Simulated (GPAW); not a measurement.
# MgB2 (P6/mmm) in GPAW: a series of runs

Aim: see how the results for MgB2 move with the level of theory and the settings. Levels: PBE, PBEsol, PBEsol+D3(BJ). Tasks: single point, relaxation of cell and atoms.

Program: GPAW 26.7.0. These are calculated values, not measurements. Logs are shortened: lines on timing, memory, paths and dates and some standing lists are left out, and cuts for length are marked. The log counts tension as positive stress, the text compression.

**1. The crystal as given**

The structure is hexagonal, space group P6/mmm (No. 191). The conventional cell has a = 3.085 Å, b = 3.085 Å, c = 3.523 Å, α = 90.00°, β = 90.00°, γ = 120.00°. Mg (site symmetry 6/mmm) is surrounded by 12 B at 2.51 Å. Around B (site symmetry -6m2) lie 3 B at 1.78 Å.

**2. Single point, PBE**

File run.py:

```python
from ase.dft.bandgap import bandgap
from ase.io import read, write
from ase.units import GPa
from gpaw import GPAW, PW

atoms = read('POSCAR')

calc = GPAW(mode=PW(800),
            xc='PBE',
            kpts={'size': (10, 10, 8), 'gamma': True},
            occupations={'name': 'methfessel-paxton', 'order': 0, 'width': 0.03},
            nbands=17,
            convergence={'density': 1e-05, 'energy': 1e-05},
            maxiter=150,
            txt='gpaw.txt')
atoms.calc = calc
energy = atoms.get_potential_energy()
forces = atoms.get_forces()
stress = atoms.get_stress()
calc.write('gs.gpw')
write('result.traj', atoms)
print(f'Energy: {energy:.6f} eV')
print('Forces (eV/A):')
print(forces.round(4))
print('Stress (GPa):', (stress / GPa).round(3))
print('Fermi level:', round(calc.get_fermi_level(), 4), 'eV')
print(f'Gap: {bandgap(calc)[0]:.4f} eV, direct: {bandgap(calc, direct=True)[0]:.4f} eV')
```

File POSCAR:

```
MgB2
1.0
    3.0850000000      0.0000000000      0.0000000000
   -1.5425000000      2.6716883707      0.0000000000
    0.0000000000      0.0000000000      3.5230000000
Mg B
1 2
Direct
    0.0000000000      0.0000000000      0.0000000000
    0.6666666667      0.3333333333      0.5000000000
    0.3333333333      0.6666666667      0.5000000000
```

Potentials or basis: GPAW PAW data sets (gpaw-data 1.2.1), pw.

Command:

```bash
$ OMP_NUM_THREADS=1 python run.py
```

gpaw.txt:

```text
__  _  _
 | _ |_)|_||  |
 |__||  | ||/\| - 26.7.0

Input parameters:
  mode=PW(ecut=800.0),
  convergence={'density': 1e-05, 'energy': 1e-05},
  kpts=MonkhorstPack(size=(10, 10, 8), gamma=True),
  maxiter=150,
  nbands=17,
  occupations=Occupations(name='methfessel-paxton', order=0, width=0.03),
  xc=XC(name='PBE')

Diagonalizing LCAO Hamiltonian
Converting LCAO to pw mode

         B  B

       Mg

Atoms  # Å, Bohr magnetons
|   | symbol |         x |        y |        z |    initial magnetic moments |
|---|--------|-----------|----------|----------|-----------------------------|
| 0 |     Mg |  0.000000 | 0.000000 | 0.000000 | ( 0.0000,  0.0000,  0.0000) |
| 1 |      B |  1.542500 | 0.890563 | 1.761500 | ( 0.0000,  0.0000,  0.0000) |
| 2 |      B | -0.000000 | 1.781126 | 1.761500 | ( 0.0000,  0.0000,  0.0000) |

Unit cell  # Å
| periodic |         x |        y |        z |  lengths |     angles |
|----------|-----------|----------|----------|----------|------------|
|      yes |  3.085000 | 0.000000 | 0.000000 | 3.085000 |  90.000000 |
|      yes | -1.542500 | 2.671688 | 0.000000 | 3.085000 |  90.000000 |
|      yes |  0.000000 | 0.000000 | 3.523000 | 3.523000 | 120.000000 |

Number of symmetries: 24
Symmetry operations  # r_c * U_cc + t_c -> r_c
|    | kind |            matrix            |
|----|------|------------------------------|
|  0 |  σ   |  1, 1, 0,  0,-1, 0,  0, 0, 1 |
|  1 |  C2  |  1, 1, 0,  0,-1, 0,  0, 0,-1 |
|  2 |  C6  |  1, 1, 0, -1, 0, 0,  0, 0, 1 |
|  3 |  S6  |  1, 1, 0, -1, 0, 0,  0, 0,-1 |
|  4 |  E   |  1, 0, 0,  0, 1, 0,  0, 0, 1 |
|  5 |  σ   |  1, 0, 0,  0, 1, 0,  0, 0,-1 |
|  6 |  σ   |  1, 0, 0, -1,-1, 0,  0, 0, 1 |
|  7 |  C2  |  1, 0, 0, -1,-1, 0,  0, 0,-1 |
|  8 |  σ   |  0, 1, 0,  1, 0, 0,  0, 0, 1 |
|  9 |  C2  |  0, 1, 0,  1, 0, 0,  0, 0,-1 |
| 10 |  C3  |  0, 1, 0, -1,-1, 0,  0, 0, 1 |
| 11 |  S3  |  0, 1, 0, -1,-1, 0,  0, 0,-1 |
| 12 |  C6  |  0,-1, 0,  1, 1, 0,  0, 0, 1 |
| 13 |  S6  |  0,-1, 0,  1, 1, 0,  0, 0,-1 |
| 14 |  σ   |  0,-1, 0, -1, 0, 0,  0, 0, 1 |
| 15 |  C2  |  0,-1, 0, -1, 0, 0,  0, 0,-1 |
| 16 |  σ   | -1, 0, 0,  1, 1, 0,  0, 0, 1 |
| 17 |  C2  | -1, 0, 0,  1, 1, 0,  0, 0,-1 |
| 18 |  C2  | -1, 0, 0,  0,-1, 0,  0, 0, 1 |
| 19 |  i   | -1, 0, 0,  0,-1, 0,  0, 0,-1 |
| 20 |  C3  | -1,-1, 0,  1, 0, 0,  0, 0, 1 |
| 21 |  S3  | -1,-1, 0,  1, 0, 0,  0, 0,-1 |
| 22 |  σ   | -1,-1, 0,  0, 1, 0,  0, 0, 1 |
| 23 |  C2  | -1,-1, 0,  0, 1, 0,  0, 0,-1 |

BZ-sampling:
  Number of BZ points: 800
  Number of IBZ points: 70

  Monkhorst-Pack size: [10, 10, 8]
  Monkhorst-Pack shift: [0.05, 0.05, 0.0625]

K-points  # in reciprocal-cell coordinates
|     |                                coordinates |     weight |
|-----|--------------------------------------------|------------|
|   0 | (  0.00000000,   0.00000000,   0.00000000) | 0.00125000 |
|   1 | (  0.00000000,   0.00000000,   0.12500000) | 0.00250000 |
|   2 | (  0.00000000,   0.00000000,   0.25000000) | 0.00250000 |
|   3 | (  0.00000000,   0.00000000,   0.37500000) | 0.00250000 |
|   4 | (  0.00000000,   0.00000000,   0.50000000) | 0.00125000 |
|   5 | (  0.10000000,   0.00000000,   0.00000000) | 0.00750000 |
|   6 | (  0.10000000,   0.00000000,   0.12500000) | 0.01500000 |
|   7 | (  0.10000000,   0.00000000,   0.25000000) | 0.01500000 |
|   8 | (  0.10000000,   0.00000000,   0.37500000) | 0.01500000 |
|   9 | (  0.10000000,   0.00000000,   0.50000000) | 0.00750000 |
| ... |                                            |            |
|  69 | (  0.50000000,   0.50000000,   0.50000000) | 0.00375000 |

Plane wave coefficients: 1509
Cutoff: 800.0 eV

Spin-components: 1 (collinear spins)
Bands:           17
Projectors:      15
Spin-degeneracy: 2
Datatype:        complex128

Parallelization:
  kpt:    1
  domain: 1
  band:   1

Density:
  Valence electrons: 16.0
  Components: 1
  Grid points: [21 21 24]
  Charge: 0.0  # |e|

Potential:
  Grid points: [21 21 24]

species:
  Mg:
    name:    Magnesium
    Z:       12.0
    valence: 10
    core:    2
    charge:  0.0  # [|e|]
    compensation charges:
      type: gauss
      rc: 0.33  # [Å]
      lmax: 2
    cutoffs:
      filter: 1.86  # [Å]
      core: 0.54  # [Å]
    projectors
    | kind |    occ | energy [eV] | rcut [Å] |
    |------|--------|-------------|----------|
    |   2s |  2.000 |     -79.840 |    1.090 |
    |   3s |  2.000 |      -4.705 |    1.090 |
    |   2p |  6.000 |     -46.613 |    1.085 |
    |   3p |  0.000 |      -1.330 |    1.085 |
    |    d |        |       0.000 |    1.037 |

    Using partial waves for Mg as LCAO basis

  B:
    name:    Boron
    Z:       5.0
    valence: 3
    core:    2
    charge:  0.0  # [|e|]
    compensation charges:
      type: gauss
      rc: 0.20  # [Å]
      lmax: 2
    cutoffs:
      filter: 1.14  # [Å]
      core: 1.38  # [Å]
    projectors
    | kind |    occ | energy [eV] | rcut [Å] |
    |------|--------|-------------|----------|
    |   2s |  2.000 |      -9.443 |    0.635 |
    |   2p |  1.000 |      -3.606 |    0.635 |
    |    s |        |      17.768 |    0.635 |
    |    p |        |      23.605 |    0.635 |
    |    d |        |       0.000 |    0.635 |

    Using partial waves for B as LCAO basis

Reference energy: -6788.624023  # eV

eigensolver:
  PPCG
  Converge bands: occupied
  niter=2

density mixing:
  MSR1-Mixer
  Pratt-step length: 0.05
  Maximum mixing coefficient: 0.75
  Old densities: 10
  SVD Regularization: 0.005
  Good broyden scale: 1.0
  Trust region scale: 1.0
  Backstep threshold: 4.0
  History deletion threshold: 6.0
  Fourier metric: weight=20.0, sigma=0.015

occupation numbers:
  Methfessel-Paxton:
    width: 0.0300  # eV
    order: 0

poisson solver:
  ecut: 6400.0  # eV

xc functional:
  name: PBE with 2 nearest neighbor stencil

convergence criteria:
- Maximum integral of absolute [dens]ity change: 1e-05 electrons / valence electron
- Maximum [total energy] change in last 3 cyles: 1e-05 eV / valence electron
- Maximum integral of absolute [eigenst]ate change: 4e-08 eV^2 / valence electron
maximum number of iterations: 150

SCF iterations
|iter     | |      energy | eigst |  dens |
|---------|-|-------------|-------|-------|
|iter:   1| |  -16.880929 | +0.12 |       |
|iter:   2| |  -16.610559 | -2.32 | -0.95 |
|iter:   3| |  -15.426284 | -1.28 | -0.99 |
|iter:   4| |  -15.423378 | -3.25 | -1.78 |
|iter:   5| |  -15.424874 | -3.90 | -2.08 |
|iter:   6| |  -15.424888 | -5.60 | -3.14 |
|iter:   7| |  -15.424889c| -6.17 | -3.70 |
|iter:   8| |  -15.424889c| -7.50c| -4.67 |
|iter:   9| |  -15.424889c| -8.07c| -5.10c|

Converged in 9 steps
Energy contributions relative to reference atoms: (reference = -6788.624023)

Energy contributions:
  Kinetic:          10.083937
  Coulomb:          -6.194130
  Zero:             -0.020355
  External:          0.000000
  Xc:              -19.294139
  Entropy:          -0.000403
  Spinorbit:         0.000000
  ----------------------------
  Free energy:     -15.425090
  Extrapolated:    -15.424889

dipole moment: (-2.215115, -3.836692, -5.059222)  # |e|*Ang

Fermi level: 7.245
Eigenvalues  # (at kpt = [0.000, 0.000, 0.000])
| band index |      eig [eV] | occ [0-2] |
|------------|---------------|-----------|
|          0 |       -68.092 |     2.000 |
|          1 |       -34.865 |     2.000 |
|          2 |       -34.865 |     2.000 |
|          3 |       -34.850 |     2.000 |
|          4 |        -5.194 |     2.000 |
|          5 |         4.280 |     2.000 |
|          6 |         7.580 |     0.000 |
|          7 |         7.580 |     0.000 |
|          8 |         8.865 |     0.000 |
|          9 |        13.517 |     0.000 |
|         10 |        13.517 |     0.000 |
|         11 |        15.280 |     0.000 |
|         12 |        17.143 |     0.000 |
|         13 |        19.904 |     0.000 |
|        ... |               |           |
|         16 |        26.288 |     0.000 |

No gap
No difference between direct/indirect transitions

Forces  # eV/Ang
|        x |        y |       z |
|----------|----------|---------|
|  0.00000 | -0.00000 | 0.00000 |  # Mg   0
| -0.00000 |  0.00000 | 0.00000 |  # B    1
|  0.00000 | -0.00000 | 0.00000 |  # B    2

Stress tensor  # eV/Ang^3
|         x |         y |        z |
|-----------|-----------|----------|
|  0.005752 | -0.000000 | 0.000000 |
| -0.000000 |  0.005752 | 0.000000 |
|  0.000000 |  0.000000 | 0.009762 |

# Writing to gs.gpw (mode='')
```

Run time: 33 s. Hardware: 1 thread of Arm Neoverse V1, shared host; peak memory 0.18 GiB.

Results:

```yaml
Free_energy: -15.4251 eV
Pressure: -1.1 GPa
Band_gap_on_the_k_mesh: none (metal or under the smearing width)
```

**3. Single point, PBE**

Changes to run.py since step 2:

```diff
@@ -10,3 +10,3 @@
             kpts={'size': (10, 10, 8), 'gamma': True},
-            occupations={'name': 'methfessel-paxton', 'order': 0, 'width': 0.03},
+            occupations={'name': 'methfessel-paxton', 'order': 0, 'width': 0.1},
             nbands=17,
```

POSCAR is that of step 2.

Potentials or basis: GPAW PAW data sets (gpaw-data 1.2.1), pw.

Command:

```bash
$ OMP_NUM_THREADS=1 python run.py
```

Run time: 33 s. Hardware: 1 thread of Arm Neoverse V1, shared host; peak memory 0.18 GiB.

Results (log left out):

| Quantity | Value |
| --- | --- |
| Free energy | -15.4268 eV |
| Pressure | -1.2 GPa |
| Band gap on the k mesh | none (metal or under the smearing width) |

Stress tensor (GPa, compression positive):
```
-1.12  0.00  0.00
 0.00 -1.12  0.00
 0.00  0.00 -1.24
```

Levels at points of the mesh, in eV from the Fermi level:
```csv
k point,band 4,band 5,band 6,band 7,band 8,band 9,band 10,band 11,band 12,band 13
"(0.00, 0.00, 0.00)",-42.10,-12.45,-2.97,0.32,0.32,1.61,6.26,6.26,8.03,9.89
"(0.00, 0.00, 0.50)",-42.11,-11.17,-7.46,0.70,0.70,6.60,6.60,7.89,9.79,9.94
"(0.50, 0.50, 0.00)",-42.10,-8.57,-7.86,-2.21,0.17,3.03,3.83,5.28,7.07,12.53
"(0.50, 0.50, 0.50)",-42.10,-7.60,-6.95,-3.60,-1.92,-1.34,5.65,8.74,8.85,12.99
```

**4. Single point, PBEsol**

Changes to run.py since step 3:

```diff
@@ -2,4 +2,7 @@
 from ase.io import read, write
-from ase.units import GPa
-from gpaw import GPAW, PW
+from ase.units import Bohr, GPa
+from gpaw import GPAW, PW, setup_paths
+from gpaw.elf import elf_from_dft_calculation
+
+setup_paths.insert(0, '.')
 
@@ -8,5 +11,5 @@
 calc = GPAW(mode=PW(800),
-            xc='PBE',
+            xc='PBEsol',
             kpts={'size': (10, 10, 8), 'gamma': True},
-            occupations={'name': 'methfessel-paxton', 'order': 0, 'width': 0.1},
+            occupations={'name': 'methfessel-paxton', 'order': 0, 'width': 0.02},
             nbands=17,
@@ -27 +30,6 @@
 print(f'Gap: {bandgap(calc)[0]:.4f} eV, direct: {bandgap(calc, direct=True)[0]:.4f} eV')
+
+# fields on the real-space grid
+write('density.cube', atoms, data=calc.get_pseudo_density() * Bohr**3)
+write('potential.cube', atoms, data=calc.get_electrostatic_potential())
+write('elf.cube', atoms, data=elf_from_dft_calculation(calc).data)
```

POSCAR is that of step 3.

Potentials or basis: PAW data sets generated in the run's folder for this functional, pw.

Command:

```bash
$ gpaw-setup -f PBEsol B Mg
$ OMP_NUM_THREADS=1 python run.py
```

It took 37 s on 1 thread of Arm Neoverse V1, shared host; peak memory 0.18 GiB.

The run converged. Its results:

```yaml
Free_energy: -16.4211 eV
Pressure: -3.0 GPa
Band_gap_on_the_k_mesh: none (metal or under the smearing width)
```

Stress tensor (GPa, compression positive):
```
-2.79  0.00  0.00
 0.00 -2.79  0.00
 0.00  0.00 -3.49
```

Levels at points of the mesh, in eV from the Fermi level:
```
           k point  band 5  band 6  band 7  band 8  band 9  band 10  band 11  band 12
(0.00, 0.00, 0.00)  -12.44   -2.98    0.34    0.34    1.57     6.24     6.24     8.06
(0.00, 0.00, 0.50)  -11.14   -7.49    0.72    0.72    6.58     6.58     7.89     9.85
(0.50, 0.50, 0.00)   -8.54   -7.87   -2.20    0.17    3.02     3.79     5.23     7.04
(0.50, 0.50, 0.50)   -7.56   -6.95   -3.62   -1.90   -1.37     5.64     8.70     8.80
```

**5. Relaxation of cell and atoms, PBEsol+D3(BJ)**

File run.py:

```python
from ase.calculators.mixing import SumCalculator
from ase.filters import FrechetCellFilter
from ase.io import read, write
from ase.optimize import LBFGS
from dftd3.ase import DFTD3
from gpaw import GPAW, PW, setup_paths

setup_paths.insert(0, '.')

atoms = read('MgB2.xyz')

calc = GPAW(mode=PW(800),
            xc='PBEsol',
            kpts={'size': (10, 10, 8), 'gamma': True},
            occupations={'name': 'fermi-dirac', 'width': 0.05},
            nbands=17,
            convergence={'density': 1e-05, 'forces': 0.0001},
            maxiter=150,
            txt='gpaw.txt')
atoms.calc = SumCalculator([calc, DFTD3(method='pbesol', damping='d3bj')])
opt = LBFGS(FrechetCellFilter(atoms), trajectory='relax.traj', logfile='-')
done = opt.run(fmax=0.05, steps=40)
calc.write('gs.gpw')
write('result.traj', atoms)
print('Converged:', done)
print('Cell:', atoms.cell.cellpar().round(4))
print('Volume:', round(atoms.get_volume(), 4))
print(atoms.get_scaled_positions().round(5))
```

File MgB2.xyz:

```xyz
3
Lattice="3.0850000000 0.0000000000 0.0000000000 -1.5425000000 2.6716883707 0.0000000000 0.0000000000 0.0000000000 3.5230000000" Properties=species:S:1:pos:R:3 pbc="T T T"
Mg     0.0000000000      0.0000000000      0.0000000000
B      1.5425000002      0.8905627901      1.7615000000
B     -0.0000000002      1.7811255806      1.7615000000
```

Command:

```bash
$ gpaw-setup -f PBEsol B Mg
$ OMP_NUM_THREADS=1 python run.py
```

Wall time 2.2 min (1 thread of Arm Neoverse V1, shared host); peak memory 0.33 GiB.

It converged, with:

| Quantity | Value |
| --- | --- |
| Free energy | -17.1582 eV |
| Relaxed volume | 9.24 Å³/atom |
| Relaxed cell | a = 3.049 Å, b = 3.049 Å, c = 3.444 Å, α = 90.00°, β = 90.00°, γ = 120.00° |
| Space group after relaxing (to 0.05 Å) | P6/mmm (No. 191) |
| Energy gained by relaxing | 10.2 meV/atom |
| Ionic steps | 6 |
| Pressure after relaxing | -0.5 GPa |
| Band gap on the k mesh | none (metal or under the smearing width) |
| Dispersion energy per atom | -0.246 eV |

Stress tensor (GPa, compression positive):
```
-0.41  0.00  0.00
 0.00 -0.41  0.00
 0.00  0.00 -0.69
```

Step by step:
```tsv
step	energy change (eV)	largest force (eV/Å)	pressure (GPa)	volume (Å³)
1	0.0000	0.0000	-7.02	29.04
2	-0.0069	0.0000	-6.18	28.86
3	-0.0283	0.0000	0.27	27.66
4	-0.0287	0.0000	0.03	27.69
5	-0.0299	0.0000	-0.52	27.76
6	-0.0305	0.0000	-0.50	27.72
```

Final structure:
```cif
data_structure
_symmetry_space_group_name_H-M 'P 1'
_symmetry_Int_Tables_number 1
_cell_length_a 3.0486
_cell_length_b 3.0486
_cell_length_c 3.4440
_cell_angle_alpha 90.000
_cell_angle_beta 90.000
_cell_angle_gamma 120.000
_cell_volume 27.72
loop_
_atom_site_label
_atom_site_type_symbol
_atom_site_fract_x
_atom_site_fract_y
_atom_site_fract_z
_atom_site_occupancy
Mg1 Mg 0.00000 0.00000 0.00000 1
B1 B 0.66667 0.33333 0.50000 1
B2 B 0.33333 0.66667 0.50000 1
```

Levels at points of the mesh, in eV from the Fermi level:
| k point | band 6 | band 7 | band 8 | band 9 | band 10 | band 11 |
| --- | --- | --- | --- | --- | --- | --- |
| (0.00, 0.00, 0.00) | -2.96 | 0.31 | 0.31 | 1.85 | 6.32 | 6.32 |
| (0.00, 0.00, 0.50) | -7.69 | 0.73 | 0.73 | 6.65 | 6.65 | 8.04 |
| (0.50, 0.50, 0.00) | -8.09 | -2.31 | 0.22 | 3.19 | 3.82 | 5.60 |
| (0.50, 0.50, 0.50) | -7.10 | -3.76 | -1.99 | -1.42 | 5.86 | 9.03 |

Caveat: the real-space grid changes only in steps as the cell moves; pairwise dispersion overbinds metals, which lowers pressure and volume.

**6. Overview**

| task | level | potentials or basis | cell | smearing | optimizer | fmax | max steps | convergence | gap on the mesh (eV) | pressure (GPa) |
| --- | --- | --- | --- | --- | --- | --- | --- | --- | --- | --- |
| single point | PBE | GPAW PAW data sets (gpaw-data 1.2.1), pw | as given | gaussian 0.03 eV | - | - | - | - | none | -1.1 |
| single point | PBE | GPAW PAW data sets (gpaw-data 1.2.1), pw | as given | gaussian 0.1 eV | - | - | - | - | none | -1.2 |
| single point | PBEsol | PAW data sets generated in the run's folder for this functional, pw | as given | gaussian 0.02 eV | - | - | - | - | none | -3.0 |
| relaxation of cell and atoms | PBEsol+D3(BJ) | PAW data sets generated in the run's folder for this functional, pw | relaxed | fermi-dirac 0.05 eV | LBFGS | 0.05 eV/Å | 40 | density=1e-05 forces=0.0001 | none | -0.5 |

Alike in all rows: no spin polarisation; k mesh 10 × 10 × 8; cutoff (eV) 800.

Caveats: the real-space grid changes only in steps as the cell moves (some runs); pairwise dispersion overbinds metals, which lowers pressure and volume (some runs).

Total energies depend on the potentials used, so only differences within one code and one set of settings carry meaning.
